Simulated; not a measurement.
# W: equation of state with r2SCAN

W:

```xyz
4
Lattice="2.8097 0.0000 0.0000 0.0000 4.8639 0.0000 0.0000 0.0000 4.9237" Properties=species:S:1:pos:R:3 pbc="T T T"
W     2.2285    4.5567    3.6928
W     0.5811    2.1247    3.6928
W     0.5811    0.3072    1.2309
W     2.2285    2.7391    1.2309
```

This isn't the form of W at room conditions, which is bcc.

```json
{
 "Program": "unnamed code",
 "Task": "equation of state",
 "Functional": "r2SCAN",
 "Potentials or basis": "all-electron LAPW, scalar-relativistic",
 "Basis error allowed": "0.002 eV/atom",
 "k mesh": "9 × 6 × 6",
 "Occupations": "fermi-dirac, width 0.05 eV",
 "Spin": "no spin polarisation"
}
```

```json
{
 "Equilibrium volume": "16.41 Å³/atom",
 "Bulk modulus at fixed shape and positions": "293 GPa",
 "Pressure derivative of the bulk modulus": "4.1"
}
```

Energy against volume, from the lowest point:
| volume (Å³/atom) | energy (meV/atom) |
| --- | --- |
| 15.812 | 20.72 |
| 16.149 | 3.54 |
| 16.485 | 0.00 |
| 16.822 | 8.81 |
| 17.158 | 28.73 |
| 17.494 | 58.64 |
| 17.831 | 97.50 |

All runs of the series together: 9.9 min on 2 threads of Arm Neoverse V2, with other jobs on the host.

Caveat: the cell was scaled at fixed shape and fractional positions, which overstates the stiffness of a crystal with free parameters, most of all of layers and chains. The run has no spin-orbit coupling, so splittings on W are missing.
